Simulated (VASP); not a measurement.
# LaSe (Fm-3m) in VASP: notebook

Aim: see how the results for LaSe move with the level of theory and the settings. Levels: LDA, PBEsol. Tasks: relaxation of cell and atoms.

Everything below comes from runs of VASP 6.6.1. Logs are shortened: lines on timing, memory, paths and dates and some standing lists are left out, and cuts for length are marked.

## 1. The crystal as given

It takes space group Fm-3m (No. 225, cubic). The conventional cell has a = 5.979 Å, b = 5.979 Å, c = 5.979 Å, α = 90.00°, β = 90.00°, γ = 90.00°. La (site symmetry m-3m) has 6 Se at 2.99 Å as nearest neighbours. Around Se (site symmetry m-3m) lie 6 La at 2.99 Å.

## 2. Relaxation of cell and atoms, LDA

The input, INCAR:

```
ALGO     = Normal         # electronic algorithm
EDIFF    = 1E-7           # SCF threshold, eV
EDIFFG   = -0.005         # ionic threshold
ENCUT    = 600            # plane-wave cutoff, eV
GGA      = CA             # functional
IBRION   = 2              # ionic algorithm
ISIF     = 3              # what is computed and relaxed
ISMEAR   = 1              # smearing method
LASPH    = T              # aspherical terms in the spheres
LCHARG   = F              # write CHGCAR
LREAL    = F              # projectors in reciprocal space
LWAVE    = F              # write WAVECAR
NELM     = 80             # most SCF steps
NSW      = 90             # ionic steps
PREC     = Accurate       # precision mode
SIGMA    = 0.1            # smearing width, eV
```

The input, KPOINTS:

```
k-points
0
Gamma
  10 10 10
```

The input, POSCAR:

```
LaSe                                    
1.0
    0.0000000000      2.9894276601      2.9894276601
    2.9894276601      0.0000000000      2.9894276601
    2.9894276601      2.9894276601      0.0000000000
  La              Se            
     1     1
Direct
     0.0000000000000000    0.0000000000000000    0.0000000000000000
     0.5000000000000000    0.5000000000000000    0.5000000000000000
```

Potentials or basis: VASP PAW LDA potentials, release 64 (La, Se).

Launch:

```sh
cat potpaw_LDA.64/La/POTCAR potpaw_LDA.64/Se/POTCAR > POTCAR
mpirun -np 1 vasp_std > vasp.out
```

OUTCAR:

```text
EDIFF = 1E-7
   EDIFFG = -0.005
   ENCUT = 600
   GGA = CA
   IBRION = 2
   ISIF = 3
   ISMEAR = 1
   LASPH = T
   LREAL = F
   NELM = 80
   NSW = 90
   PREC = Accurate

 ion  position               nearest neighbor table
   1  0.000  0.000  0.000-   2 2.99   2 2.99   2 2.99   2 2.99   2 2.99   2 2.99
   2  0.500  0.500  0.500-   1 2.99   1 2.99   1 2.99   1 2.99   1 2.99   1 2.99

  LATTYP: Found a face centered cubic cell.
 ALAT       =     5.9788553202

  Lattice vectors:

 A1 = (   0.0000000000,   2.9894276601,   2.9894276601)
 A2 = (   2.9894276601,   0.0000000000,   2.9894276601)
 A3 = (   2.9894276601,   2.9894276601,   0.0000000000)

Analysis of symmetry for initial positions (statically):
=====================================================================
 Subroutine PRICEL returns:
 Original cell was already a primitive cell.

 Routine SETGRP: Setting up the symmetry group for a
 face centered cubic supercell.

 Subroutine GETGRP returns: Found 48 space group operations
 (whereof 48 operations were pure point group operations)
 out of a pool of 48 trial point group operations.

The static configuration has the point symmetry O_h .

Analysis of symmetry for dynamics (positions and initial velocities):
=====================================================================
 Subroutine PRICEL returns:
 Original cell was already a primitive cell.

 Routine SETGRP: Setting up the symmetry group for a
 face centered cubic supercell.

 Subroutine GETGRP returns: Found 48 space group operations
 (whereof 48 operations were pure point group operations)
 out of a pool of 48 trial point group operations.

The dynamic configuration has the point symmetry O_h .

 Subroutine INISYM returns: Found 48 space group operations
 (whereof 48 operations are pure point group operations),
 and found     1 'primitive' translations

----------------------------------------------------------------------------------------

                                     Primitive cell

  volume of cell :      53.4311

  direct lattice vectors                    reciprocal lattice vectors
     0.000000000  2.989427660  2.989427660    -0.167256096  0.167256096  0.167256096
     2.989427660  0.000000000  2.989427660     0.167256096 -0.167256096  0.167256096
     2.989427660  2.989427660  0.000000000     0.167256096  0.167256096 -0.167256096

  length of vectors
     4.227689141  4.227689141  4.227689141     0.289696056  0.289696056  0.289696056

  position of ions in fractional coordinates (direct lattice)
     0.000000000  0.000000000  0.000000000
     0.500000000  0.500000000  0.500000000

  ion indices of the primitive-cell ions
   primitive index   ion index
                 1           1
                 2           2

----------------------------------------------------------------------------------------

 KPOINTS: k-points

Automatic generation of k-mesh.
 Grid dimensions read from file:
 generate k-points for:   10   10   10

 Generating k-lattice:

  Cartesian coordinates                     Fractional coordinates (reciprocal lattice)
    -0.016725610  0.016725610  0.016725610     0.100000000  0.000000000  0.000000000
     0.016725610 -0.016725610  0.016725610     0.000000000  0.100000000  0.000000000
     0.016725610  0.016725610 -0.016725610     0.000000000  0.000000000  0.100000000

  Length of vectors
     0.028969606  0.028969606  0.028969606

  Shift w.r.t. Gamma in fractional coordinates (k-lattice)
     0.000000000  0.000000000  0.000000000

 Subroutine IBZKPT returns following result:
 ===========================================

 Found     47 irreducible k-points:

 Following reciprocal coordinates:
            Coordinates               Weight
  0.000000  0.000000  0.000000      1.000000
  0.100000  0.000000  0.000000      8.000000
  0.200000  0.000000  0.000000      8.000000
  0.300000  0.000000  0.000000      8.000000
  0.400000  0.000000  0.000000      8.000000
  0.500000  0.000000  0.000000      4.000000
[... 16 lines left out ...]
  0.300000  0.300000  0.000000      6.000000
  0.400000  0.300000  0.000000     24.000000
 [... further k-points ...]
   k-points           NKPTS =     47   k-points in BZ     NKDIM =     47   number of bands    NBANDS=     12
   number of dos      NEDOS =    301   number of ions     NIONS =      2
   total plane-waves  NPLWV =  46656
   dimension x,y,z NGX =    36 NGY =   36 NGZ =   36
   dimension x,y,z NGXF=    72 NGYF=   72 NGZF=   72
   ions per type =               1   1
   NGX,Y,Z   is equivalent  to a cutoff of  14.16, 14.16, 14.16 a.u.
   NGXF,Y,Z  is equivalent  to a cutoff of  28.31, 28.31, 28.31 a.u.
 SYSTEM =  unknown system
   PREC   = accura    normal or accurate (medium, high low for compatibility)
   ISTART =      0    job   : 0-new  1-cont  2-samecut
   ICHARG =      2    charge: 1-file 2-atom 10-const
   ISPIN  =      1    spin polarized calculation?
   LNONCOLLINEAR =      F non collinear calculations
   LSORBIT =      F    spin-orbit coupling
   LASPH  =      T    aspherical Exc in radial PAW
   ENCUT  =  600.0 eV  44.10 Ry    6.64 a.u.   8.44  8.44  8.44*2*pi/ulx,y,z
   NELM   =     80;   NELMIN=  2; NELMDL= -5     # of ELM steps
   EDIFF  = 0.1E-06   stopping-criterion for ELM
   LREAL  =      F    real-space projection
   EDIFFG = -.5E-02   stopping-criterion for IOM
   NSW    =     90    number of steps for IOM
   IBRION =      2    ionic relax: 0-MD 1-quasi-New 2-CG
   NFREE  =      1    steps in history (QN), initial steepest desc. (CG)
   ISIF   =      3    stress and relaxation
   ISYM   =      2    0-nonsym 1-usesym 2-fastsym
   POTIM  = 0.5000    time-step for ionic-motion
   TEBEG  =    0.0;   TEEND  =   0.0 temperature during run
   PSTRESS=    0.0 pullay stress
   NELECT =      17.0000    total number of electrons
   NUPDOWN=      -1.0000    fix difference up-down
   EMIN   =  10.00;   EMAX   =-10.00  energy-range for DOS
   EFERMI =   0.00;   METHOD = LEGACY
   ISMEAR =     1;   SIGMA  =   0.10  broadening in eV -4-tet -1-fermi 0-gaus
   EFERMI_NEDOS =   21; number of points for ismear=-14 and -15
   IALGO  =     38    algorithm
   IMIX   =      4    mixing-type and parameters
     AMIX     =   0.40;   BMIX     =  1.00
     AMIX_MAG =   1.60;   BMIX_MAG =  1.00
  volume/ion in A,a.u.               =      26.72       180.29
  Fermi-wavevector in a.u.,A,eV,Ry     =   1.117617  2.111990 16.994606  1.249068
  Thomas-Fermi vector in A             =   2.254241
   LORBIT       =      0    0 simple, 1 ext, 2 COOP (PROOUT), +10 PAW based schemes
   GGA     = CA    functional components
   LHFCALC =     F    Hartree Fock is set to
   AEXX    =    0.0000 exact exchange contribution
   IVDW    =     0    specifies the selected vdW correction
   LEPSILON=     F    determine dielectric tensor
   LRPA    =     F    only Hartree local field effects (RPA)
 conjugate gradient relaxation of ions
 non-spin polarized calculation
 Methfessel and Paxton  Order N= 1 SIGMA  =   0.10
  energy-cutoff  :      600.00
  volume of cell :       53.43
 maximum number of plane-waves:      1807
 NGX is ok and might be reduce to    36
   NGX = 17   NGY = 17   NGZ = 17

 number of electron      16.9999999 magnetization

 Free energy of the ion-electron system (eV)
  ---------------------------------------------------
  ext. energy  EPLUGINS =         0.00000000
  ---------------------------------------------------
  free energy    TOTEN  =       -13.85267766 eV

  energy without entropy =      -13.85393817  energy(sigma->0) =      -13.85309783

 E-fermi :   8.2798     XC(G=0): -10.2813

 val. band max:        8.2594166569   @ k =  -0.1000   0.1000   0.0000
 cond. band min:       8.3308852607   @ k =   0.1000   0.0000   0.0000
 fundamental gap:      0.0714686037
 Fermi energy:         8.2797894921

 k-point     1 :       0.0000    0.0000    0.0000
  band No.  band energies     occupation
      1     -24.7063      2.00000
      2      -8.3286      2.00000
      3      -8.3286      2.00000
      4      -8.3286      2.00000
      5      -5.9134      2.00000
      6       5.3676      2.00000
      7       5.3676      2.00000
      8       5.3676      2.00000
      9       8.3634      0.00250
     10       8.3634      0.00250
     11       8.3634      0.00250
     12       9.4239     -0.00000

 k-point     2 :       0.1000    0.0000    0.0000
  band No.  band energies     occupation
      1     -24.7002      2.00000
      2      -8.4908      2.00000
      3      -8.3326      2.00000
      4      -8.3326      2.00000
      5      -5.7212      2.00000
      6       4.9509      2.00000
      7       5.1295      2.00000
      8       5.1295      2.00000
      9       8.3309      0.24789
     10       8.5044     -0.00667
     11       8.5044     -0.00667
     12       9.5699     -0.00000

 k-point     3 :       0.2000    0.0000    0.0000
  band No.  band energies     occupation
      1     -24.6843      2.00000
      2      -8.8378      2.00000
      3      -8.3429      2.00000
      4      -8.3429      2.00000
      5      -5.2918      2.00000
      6       4.1144      2.00000
      7       4.6342      2.00000
      8       4.6342      2.00000
      9       8.3656     -0.00703
     10       8.8666     -0.00000
     11       8.8666     -0.00000
     12       9.8003     -0.00000

 k-point     4 :       0.3000    0.0000    0.0000
  band No.  band energies     occupation
      1     -24.6645      2.00000
      2      -9.1800      2.00000
      3      -8.3556      2.00000
      4      -8.3556      2.00000
      5      -4.8387      2.00000
      6       3.3149      2.00000
      7       4.1627      2.00000
      8       4.1627      2.00000
      9       8.6175     -0.00002
     10       9.2920     -0.00000
     11       9.2920     -0.00000
     12       9.8962     -0.00000

 k-point     5 :       0.4000    0.0000    0.0000
  band No.  band energies     occupation
      1     -24.6484      2.00000
      2      -9.4159      2.00000
      3      -8.3656      2.00000
      4      -8.3656      2.00000
      5      -4.5034      2.00000
      6       2.7609      2.00000
      7       3.8466      2.00000
      8       3.8466      2.00000
      9       9.0213     -0.00000
     10       9.5538     -0.00000
     11       9.5538     -0.00000
     12       9.9316     -0.00000
[... 228 lines left out ...]
      1     -24.6428      2.00000
      2      -9.2408      2.00000
      3      -8.5741      2.00000
      4      -8.3714      2.00000
      5      -4.7446      2.00000
      6       3.0310      2.00000
      7       3.8558      2.00000
      8       4.5327      2.00000
      9       8.8974     -0.00000
     10       9.3494     -0.00000
     11       9.5433     -0.00000
     12       9.7759     -0.00000

 k-point    22 :      -0.2000    0.2000    0.0000
  band No.  band energies     occupation
      1     -24.6579      2.00000
      2      -9.1186      2.00000
      3      -8.5148      2.00000
      4      -8.3407      2.00000
      5      -4.8775      2.00000
      6       3.2255      2.00000
      7       3.9620      2.00000
      8       4.7721      2.00000
      9       8.5793     -0.00019
     10       9.0607     -0.00000
     11       9.6144     -0.00000
     12       9.6689     -0.00000

 k-point    23 :       0.3000    0.3000    0.0000
  band No.  band energies     occupation
      1     -24.6515      2.00000
      2      -8.9433      2.00000
      3      -8.4884      2.00000
      4      -8.4884      2.00000
      5      -5.3153      2.00000
      6       3.5696      2.00000
      7       5.1279      2.00000
      8       5.1279      2.00000
      9       6.8685      2.00000
     10       9.6840     -0.00000
     11       9.7078     -0.00000
     12       9.7337     -0.00000

 k-point    24 :       0.4000    0.3000    0.0000
  band No.  band energies     occupation
      1     -24.6390      2.00000
      2      -9.0057      2.00000
      3      -8.5385      2.00000
      4      -8.5112      2.00000
      5      -5.3488      2.00000
      6       3.8113      2.00000
      7       4.8693      2.00000
      8       4.9837      2.00000
      9       6.9459      2.00000
     10       9.7326     -0.00000
     11       9.7352     -0.00000
     12       9.8107     -0.00000

 [... further k-points ...]

------------------------ aborting loop because EDIFF is reached ----------------------------------------

  FORCE on cell =-STRESS in cart. coord.  units (eV):
  Direction    XX          YY          ZZ          XY          YZ          ZX
  --------------------------------------------------------------------------------------
  -------------------------------------------------------------------------------------
  Total       -0.0071939     -0.0071939     -0.0071939      0.0000000     -0.0000000      0.0000000
  in kB       -0.2157163     -0.2157163     -0.2157163      0.0000000     -0.0000000      0.0000000
  external PRESSURE =      -0.2157163 kB  Pullay stress =       0.0000000 kB

 VOLUME and BASIS-vectors are now :
 -----------------------------------------------------------------------------
  energy-cutoff  :      600.00
  volume of cell :       53.43
      direct lattice vectors                 reciprocal lattice vectors
     0.000000000  2.989427660  2.989427660    -0.167256096  0.167256096  0.167256096
     2.989427660  0.000000000  2.989427660     0.167256096 -0.167256096  0.167256096
     2.989427660  2.989427660  0.000000000     0.167256096  0.167256096 -0.167256096

 POSITION                                       TOTAL-FORCE (eV/Angst)
 -----------------------------------------------------------------------------------
      0.00000      0.00000      0.00000        -0.000000     -0.000000     -0.000000
      2.98943      2.98943      2.98943         0.000000      0.000000      0.000000
 -----------------------------------------------------------------------------------
    total drift:                                0.000000      0.000000      0.000000

  FREE ENERGIE OF THE ION-ELECTRON SYSTEM (eV)
  ---------------------------------------------------
  free  energy   TOTEN  =       -13.8526776604 eV

  energy  without entropy=      -13.8539381652  energy(sigma->0) =      -13.85309783

 reached required accuracy - stopping structural energy minimisation
```

Run time: 19 s. Hardware: 1 thread of Intel Xeon 6975P-C (Granite Rapids), shared host; peak memory 0.21 GiB.

What came out:

```
Free energy             : -13.8527 eV
Pressure after relaxing : 0.0 GPa
Band gap on the k mesh  : none (metal or under the smearing width)
```

Final structure:
```cif
data_structure
_symmetry_space_group_name_H-M 'P 1'
_symmetry_Int_Tables_number 1
_cell_length_a 4.2277
_cell_length_b 4.2277
_cell_length_c 4.2277
_cell_angle_alpha 60.000
_cell_angle_beta 60.000
_cell_angle_gamma 60.000
_cell_volume 53.43
loop_
_atom_site_label
_atom_site_type_symbol
_atom_site_fract_x
_atom_site_fract_y
_atom_site_fract_z
_atom_site_occupancy
La1 La 0.00000 0.00000 0.00000 1
Se1 Se 0.50000 0.50000 0.50000 1
```

Caveat: the relaxation stopped at its first step, so nothing moved. The run has no spin-orbit coupling, so splittings on La are missing.

(Continued in part 2 of 2.)
